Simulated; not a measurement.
# ThCo: levels along high-symmetry lines

```
Th Co
1.0
     1.87000   -5.44000    0.00000
     1.87000    5.44000    0.00000
     0.00000    0.00000    4.16000
Th Co
2 2
Cartesian
  1.8700 -3.9603 1.0400
  1.8700 3.9603 3.1200
  1.8700 -0.9139 1.0400
  1.8700 0.9139 3.1200
```

Atoms are numbered in the order listed.

The cell is COD entry 2310287, as deposited and not checked against the literature; nothing was relaxed.

Spin–orbit coupling is left out, though it moves levels of the heavy atoms by tenths of an eV or more.

Level of theory: DFT, PBE, all-electron LAPW, scalar-relativistic.

The runs use a Γ-centred 9×9×8 k mesh, Fermi–Dirac smearing of 0.05 eV, basis error target 0.5 meV/atom, spin-polarised from start moments Co3 2, Co4 2 μB (the moments died away, and the run ended non-magnetic).

Points in fractions of the reciprocal vectors of this cell: Γ (0, 0, 0), Y (-0.5, 0.5, 0), C0 (-0.28, 0.72, 0), Σ0 (0.28, 0.28, 0), Z (0, 0, 0.5), A0 (0.28, 0.28, 0.5), E0 (-0.28, 0.72, 0.5), T (-0.5, 0.5, 0.5). The path joins them by straight lines in the order Γ–Y–C0–Σ0–Γ–Z–A0–E0–T; legs that retrace an earlier one aren't tabulated. Energies are in eV from the Fermi level.

(1) Metal or insulator at this level of theory?

(2) Tabulate bands 59 to 64, counted from the lowest band of the run, along the path.

Answers

(1) No gap opens: metallic or semimetallic.

(2) 
```tsv
k (1/Å)	point	band 59	band 60	band 61	band 62	band 63	band 64
0.00	Γ	-0.81	-0.80	0.58	1.31	1.41	1.63
0.14		-0.83	-0.81	0.54	1.23	1.36	1.66
0.29		-0.86	-0.82	0.46	0.73	1.35	1.58
0.43		-0.89	-0.83	0.17	0.49	1.12	1.68
0.58	Y	-0.90	-0.84	-0.01	0.51	1.03	1.61
0.76		-0.81	-0.78	-0.08	0.59	0.76	1.55
0.95		-0.69	-0.65	-0.18	0.14	0.85	1.18
1.13		-0.66	-0.50	-0.41	-0.11	0.23	0.44
1.32	C0	-0.78	-0.70	-0.56	-0.48	0.04	0.57
1.47		-0.85	-0.70	-0.60	-0.58	0.22	0.59
1.62		-0.91	-0.78	-0.60	-0.53	0.39	0.47
1.78		-0.85	-0.70	-0.60	-0.58	0.22	0.59
1.93	Σ0	-0.78	-0.70	-0.56	-0.48	0.04	0.57
2.16		-0.81	-0.63	-0.60	-0.12	0.32	1.42
2.40		-0.90	-0.86	-0.66	0.47	0.85	1.48
2.63		-0.84	-0.82	0.16	0.50	1.36	1.58
2.87	Γ	-0.81	-0.80	0.58	1.31	1.41	1.63
3.06		-0.89	-0.85	0.49	1.35	1.42	1.43
3.25		-0.97	-0.94	0.21	0.90	1.00	1.35
3.43		-0.98	-0.69	-0.34	0.73	0.87	0.97
3.62	Z	-0.90	-0.90	0.26	0.26	0.95	0.95
3.86		-0.85	-0.85	0.27	0.27	0.88	0.88
4.09		-1.01	-1.01	0.45	0.45	0.98	0.98
4.33		-0.89	-0.89	0.33	0.33	0.97	0.97
4.56	A0	-0.89	-0.89	0.23	0.23	0.81	0.81
4.72		-0.85	-0.85	0.43	0.43	0.87	0.87
4.87		-0.83	-0.83	0.55	0.55	1.19	1.19
5.02		-0.85	-0.85	0.43	0.43	0.87	0.87
5.17	E0	-0.89	-0.89	0.23	0.23	0.81	0.81
5.36		-0.97	-0.97	-0.21	-0.21	1.01	1.01
5.54		-0.96	-0.96	-0.71	-0.71	1.37	1.37
5.73		-1.03	-1.03	-0.41	-0.41	1.65	1.65
5.91	T	-0.99	-0.99	-0.02	-0.02	1.37	1.37
```

Timing: the run behind this (4 atoms in its input) took 11 min (wall time) on one thread (processor not recorded). The program was a development build.
